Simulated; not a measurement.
# SrCd (Pm-3m): settings compared

The runs below take SrCd through single point, with PBE, PBEsol.

Program: an electronic-structure code. These are calculated values, not measurements. Logs are shortened: lines on timing, memory, paths and dates and some standing lists are left out, and cuts for length are marked.

**1. The crystal as given**

Symmetry: Pm-3m, No. 221, cubic system. The conventional cell has a = 4.003 Å, b = 4.003 Å, c = 4.003 Å, α = 90.00°, β = 90.00°, γ = 90.00°. Cd (site symmetry m-3m) is surrounded by 8 Sr at 3.47 Å. Sr (site symmetry m-3m) is surrounded by 8 Cd at 3.47 Å.

**2. Single point, PBE**

input.yaml reads:

```yaml
crystal:
  lattice:
    - [4.003, 0.0, 0.0]
    - [0.0, 4.003, 0.0]
    - [0.0, 0.0, 4.003]
  atoms:
    - { symbol: Cd, position: [0.0, 0.0, 0.0] }
    - { symbol: Sr, position: [0.5, 0.5, 0.5] }
kpoints:
  mp_grid: { grid: [7, 7, 7] }
scf:
  occupations: { method: gaussian, width: 0.1 }
hamiltonian:
  xc: pbe
  pseudopotentials: { kind: all_electron, lapw: { basis_error: 0.001 } }
output:
  forces: true
  stress: true
  eigenvalues: true
```

Potentials or basis: all-electron LAPW, scalar-relativistic.

The run is started by

```bash
dft run input.yaml --threads 1 --pin off --max-ram 3072MiB --backend cpu --events-out ev --progress --plain --runs-dir out
```

Output:

```text
Warning: RAYON_NUM_THREADS=1 ignored (pool sized by the plan → 1); use --threads N
LAPW: plane waves up to 5.991 Å⁻¹, error target 1.0e-3 eV per atom; small_component_spin mean_spin; Sr in spheres of 1.648 Å, 26 of its electrons in bands, Dirac shells []; Cd in spheres of 1.819 Å, 20 of its electrons in bands, Dirac shells [] (how accurate: hamiltonian.pseudopotentials.lapw.basis_error, Limitations)
Engine: dft, aarch64-unknown-linux-gnu
Pseudopotentials: kind: all_electron
Pseudopotential: Cd, LAPW, valence charge 20, lapw/all_electron/scalar/gaussian/Cd, Koelling and Harmon's equation, gaussian nucleus
Pseudopotential: Sr, LAPW, valence charge 26, lapw/all_electron/scalar/gaussian/Sr, Koelling and Harmon's equation, gaussian nucleus
Functional definition: PBE
  parameter kappa = 0.804
  parameter beta = 0.06672455060314922
  exchange = pbe_x(kappa = kappa, mu = beta*pi^2/3)
  correlation = pbe_c(beta = beta)
Crystal: 2 atoms, lattice volume = 64.144 Å³
Basis set: ecut = 136.76460361907053 eV, 251 PW (Γ), exchange–correlation at level 2
Bands: 28, of which v1, the nominal top of the filled ones, is band 23 counted from 1 (22 counted from 0)
Symmetry: 48 space group operations
Space group: Pm-3m (ITA 221), of the structure as read, at distance tolerance 4.0e-5 Å
k-points: 20 of 343
Non-local potential: Cd, projectors of the file, none
Non-local potential: Sr, projectors of the file, none
Initial density: superposition of atomic densities (chi_scale 0.1, normalization cell, long waves kept (reshape's long-wave potential 0.00 eV rms))
Initial wavefunctions: plane waves of lowest kinetic energy (no species holds an atomic orbital)
Functional: x = pbe(κ = 0.804, μ = 0.2195149727645171), c = pbe(β = 0.06672455060314922)
iter 1 solved again at ethr=3.82e-5 eV; its pass at ethr=1.00e-1 eV (dr2=1.76e-2 eV) is discarded
SCF iter   1: F=—  HF=-238755.310863 eV  |F-HF|=—  |Δ(HF+E_count)|=         —  Δρ=5.32e-3  dr2=1.75e-2  ethr=3.82e-5  ⟨swp⟩=3.2  Hψ=3641  notcnv=0
preconditioner: auto → Resta (q_TF=auto, 2.581 Å⁻¹)  ε∞=3.7  [insulator: Δε(μ)=0.106 eV  Ē_g=12.583 eV  σ=0.100 eV  W_gap=0.54  n_scr=18 (ndim 8)  ℏωp=20.7 eV  f_vac=0.000  D(μ)=1.47/eV (n_scr^D=6)  ε∞_Penn≈3.7]
SCF iter   2: F=—  HF=-238755.205813 eV  |F-HF|=—  |Δ(HF+E_count)|=   1.05e-1  Δρ=3.13e-3  dr2=1.17e-2  ethr=3.81e-5  ⟨swp⟩=3.0  Hψ=1936  notcnv=0
SCF iter   3: F=—  HF=-238755.186057 eV  |F-HF|=—  |Δ(HF+E_count)|=   1.98e-2  Δρ=2.44e-3  dr2=5.94e-3  ethr=2.55e-5  ⟨swp⟩=2.0  Hψ=1740  notcnv=0
SCF iter   4: F=—  HF=-238755.188799 eV  |F-HF|=—  |Δ(HF+E_count)|=   2.74e-3  Δρ=1.15e-3  dr2=1.88e-3  ethr=1.29e-5  ⟨swp⟩=2.0  Hψ=1741  notcnv=0
iter 5 solved again at ethr=7.14e-8 eV; its pass at ethr=4.08e-6 eV (dr2=3.28e-5 eV) is discarded
SCF iter   5: F=—  HF=-238755.189021 eV  |F-HF|=—  |Δ(HF+E_count)|=   2.21e-4  Δρ=1.31e-4  dr2=3.28e-5  ethr=7.14e-8  ⟨swp⟩=2.0  Hψ=2880  notcnv=0
SCF iter   6: F=—  HF=-238755.189001 eV  |F-HF|=—  |Δ(HF+E_count)|=   1.97e-5  Δρ=3.41e-5  dr2=8.23e-7  ethr=7.14e-8  ⟨swp⟩=2.6  Hψ=1753  notcnv=0
SCF iter   7: F=—  HF=-238755.188996 eV  |F-HF|=—  |Δ(HF+E_count)|=   4.69e-6  Δρ=1.36e-5  dr2=1.92e-7  ethr=1.79e-9  ⟨swp⟩=2.6  Hψ=1753  notcnv=0
SCF iter   8: F=-238755.188996 eV  HF=-238755.188996 eV  |F-HF|=4.02e-9  |Δ(HF+E_count)|=   3.09e-7  Δρ=7.42e-6  dr2=7.27e-8  ethr=4.17e-10  ⟨swp⟩=2.0  Hψ=1740  notcnv=0
SCF 1 converged in 8 iterations: F = -238755.188996 eV  dr2 = 7.27e-8
SCF converged after 8 iterations
Free energy (F): -238755.188996 eV
Harris-Foulkes:  -238755.188996 eV  (|F-HF|=4.02e-9)
Internal energy: -238755.181934 eV  (E = F + TS)
E sigma→0 (E₀):  -238755.185465 eV
Entropy (-TS):   -0.007062 eV (-3.531 meV/atom)
Fermi energy:    10.347785 eV
--- Per-component energies (eV) ---
  E_band       = -3114.198658
  E_kinetic    = 248565.436342
  E_xc         = -7072.452938
  E_electrostatic = -480248.165338  (all electrons and nuclei)
  E_smearing   = -0.007062  (= −TS)
  E_closure    = 0.000000  (closes the sum)
  E_atoms      = -238752.187135  (free atoms, spherical and without spin; not in F)
  Σ components = -238755.188996   (vs F -238755.188996, Δ=0.00e0)
  Basis errors (estimates in eV, not in F): energy 2.6e-4 per atom: plane waves 2.4e-4 (1.2e-4 summed), levels above the bands 0.0e0, relativity 4.4e-8, radial functions 2.4e-5, core shells 6.3e-8; eigenvalues (radial functions only) 2.1e-6; not estimated: angular momenta, meshes, grids; target (lapw.basis_error) 1.0e-3; muffin-tin radii Sr 1.648 Å, Cd 1.819 Å
--- Forces (eV/Å), atoms counted from 1 ---
  atom   1  Cd    -0.00000000     0.00000000     0.00000000
  atom   2  Sr     0.00000000    -0.00000000     0.00000000
  max |Σ_I F_I| component: 4.11e-31 eV/Å
--- Stress (GPa, compression-positive) ---
        1.602135      -0.000000       0.000000
       -0.000000       1.602135       0.000000
        0.000000       0.000000       1.602135
  P = ⅓ Tr σ = 1.6021 GPa (16.021 kbar)
--- Band table (eV; the first three rows and the last of 20) ---
  k-point 0: bands = ["-240.3733", "-240.3733", "-240.3733", "-112.3173", "-112.3173", "-112.3156", "-112.3156", "-112.3156", "-92.3066", "-53.3458", "-53.3458", "-53.3458", "-25.3795", "-7.3243", "-7.3243", "-7.3243", "1.7276", "1.7276", "1.8779", "1.8779", "1.8779", "4.5786", "11.7273", "11.7273", "14.3882", "14.3882", "14.3882", "15.6162"]
  k-point 1: bands = ["-240.3733", "-240.3733", "-240.3733", "-112.3173", "-112.3173", "-112.3156", "-112.3156", "-112.3156", "-92.3066", "-53.3458", "-53.3457", "-53.3457", "-25.3772", "-7.3689", "-7.3211", "-7.3211", "1.7327", "1.7601", "1.8719", "1.8719", "1.8801", "4.8162", "11.3042", "11.7910", "13.8099", "13.8099", "14.0524", "15.6228"]
  k-point 2: bands = ["-240.3733", "-240.3733", "-240.3733", "-112.3173", "-112.3173", "-112.3156", "-112.3156", "-112.3156", "-92.3066", "-53.3460", "-53.3457", "-53.3457", "-25.3721", "-7.4669", "-7.3138", "-7.3138", "1.7442", "1.8327", "1.8586", "1.8586", "1.8851", "5.4963", "9.8943", "11.9494", "13.0981", "13.0981", "14.6582", "15.6378"]
  k-point 19: bands = ["-240.3733", "-240.3733", "-240.3733", "-112.3173", "-112.3173", "-112.3156", "-112.3156", "-112.3156", "-92.3066", "-53.3461", "-53.3461", "-53.3461", "-25.3461", "-7.4840", "-7.4835", "-7.4835", "1.7890", "1.8008", "1.8008", "1.9951", "1.9951", "8.5302", "9.7441", "9.7441", "10.9315", "14.3436", "14.6155", "14.6155"]
```

It took 4.5 s on 1 thread of Arm Neoverse V2, shared host; peak memory 0.26 GiB.

Results:

| Property | Result |
| --- | --- |
| Free energy | -238755.1890 eV |
| Pressure | 1.6 GPa |
| Band gap on the k mesh | none (metal or under the smearing width) |

**3. Single point, PBEsol**

input.yaml, as its differences from that of step 2:

```diff
@@ -13,3 +13,3 @@
 hamiltonian:
-  xc: pbe
+  xc: pbesol
   pseudopotentials: { kind: all_electron, lapw: { basis_error: 0.001 } }
```

Potentials or basis: all-electron LAPW, scalar-relativistic.

The run is started by

```bash
dft run input.yaml --threads 1 --pin off --max-ram 3072MiB --backend cpu --events-out ev --progress --plain --runs-dir out
```

Run time: 4.6 s. Hardware: 1 thread of Arm Neoverse V2, shared host; peak memory 0.26 GiB.

It converged, with:

| Quantity | Value |
| --- | --- |
| Free energy | -238632.7984 eV |
| Pressure | -0.3 GPa |
| Band gap on the k mesh | none (metal or under the smearing width) |

Levels at points of the mesh, in eV from the Fermi level:
```csv
k point,band 19,band 20,band 21,band 22,band 23,band 24,band 25,band 26,band 27,band 28
"(0.00, 0.00, 0.00)",-8.41,-8.41,-8.41,-5.78,1.39,1.39,4.03,4.03,4.03,5.30
```

**4. For comparison**

An earlier run on the cell as given: functional PBE; potentials or basis all-electron LAPW, scalar-relativistic; cutoff 137 eV (chosen from the basis error); basis error allowed 0.001 eV/atom; k mesh 7 × 7 × 7; occupations fermi-dirac, width 0.05 eV; no spin polarisation.

* Pressure: 1.6 GPa
* Band gap on the k mesh: none (metal or under the smearing width)

**5. The runs side by side**

| level | smearing | gap on the mesh (eV) | pressure (GPa) |
| --- | --- | --- | --- |
| PBE | gaussian 0.1 eV | none | 1.6 |
| PBEsol | gaussian 0.1 eV | none | -0.3 |
| PBE | fermi-dirac 0.05 eV | none | 1.6 |

Alike in all rows: task single point; potentials or basis all-electron LAPW, scalar-relativistic; no spin polarisation; cell as given; k mesh 7 × 7 × 7; cutoff (eV) 137; basis error allowed 0.001 eV/atom.

Every run on the cell as given and a fine mesh finds a metal. The pressure there spans -0.3 GPa (PBEsol) to 1.6 GPa (PBE); a positive pressure means that this level wants a larger cell, a negative one a smaller.

Compare energies only between runs with the same functional and basis.
